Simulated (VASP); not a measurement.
RuN: relaxation of cell and atoms with PBEsol

Crystal: RuN.

```
CELL_PARAMETERS angstrom
0.00000 2.24925 2.24925
2.24925 0.00000 2.24925
2.24925 2.24925 0.00000
ATOMIC_POSITIONS crystal
Ru 0.00000 0.00000 0.00000
N 0.75000 0.75000 0.75000
```

The cell comes from a database or a generator and needn't be the stable form of this composition.

- Program: VASP 6.6.1
- Task: relaxation of cell and atoms
- Functional: PBEsol
- Potentials or basis: VASP PAW PBE potentials, release 64 (Ru_pv, N)
- Cutoff: 600 eV
- k mesh: 16 × 16 × 16
- Occupations: gaussian, width 0.1 eV
- Spin: no spin polarisation
- Dipole correction: no
- Further INCAR settings: ALGO = Normal; EDIFF = 1e-06; IBRION = 2; EDIFFG = -0.005; NSW = 100; ISIF = 3

```json
{"Relaxed volume": "11.38 Å³/atom", "Relaxed cell": "a = 3.181 Å, b = 3.181 Å, c = 3.181 Å, α = 60.00°, β = 60.00°, γ = 60.00°", "Space group after relaxing (to 0.05 Å)": "F-43m (No. 216)", "Energy gained by relaxing": "0.0 meV/atom", "Ionic steps": "3", "Pressure after relaxing": "0.0 GPa", "Band gap on the k mesh": "none (metal or under the smearing width)"}
```

Final structure:
```cif
data_structure
_symmetry_space_group_name_H-M 'P 1'
_symmetry_Int_Tables_number 1
_cell_length_a 3.1814
_cell_length_b 3.1814
_cell_length_c 3.1814
_cell_angle_alpha 60.000
_cell_angle_beta 60.000
_cell_angle_gamma 60.000
_cell_volume 22.77
loop_
_atom_site_label
_atom_site_type_symbol
_atom_site_fract_x
_atom_site_fract_y
_atom_site_fract_z
_atom_site_occupancy
Ru1 Ru 0.00000 0.00000 0.00000 1
N1 N 0.75000 0.75000 0.75000 1
```

Levels at points of the mesh, in eV from the Fermi level:
```csv
k point,band 5,band 6,band 7,band 8,band 9,band 10,band 11,band 12,band 13
"(0.00, 0.00, 0.00)",-7.28,-7.28,-7.28,-1.68,-1.68,1.26,4.57,4.57,4.57
"(0.50, 0.00, 0.00)",-6.62,-6.59,-6.59,-1.15,-1.15,-0.76,2.71,2.71,6.37
"(0.50, 0.50, 0.00)",-8.13,-4.85,-4.85,-2.90,-0.62,0.32,0.70,0.70,9.24
```

Wall time 38 s on 1 thread of Intel(R) Xeon(R) 6975P-C (Granite Rapids), with other jobs on the host, peak memory 0.19 GiB.

Caveat: the PAW data sets were made with another functional, which shifts forces and pressure a little.
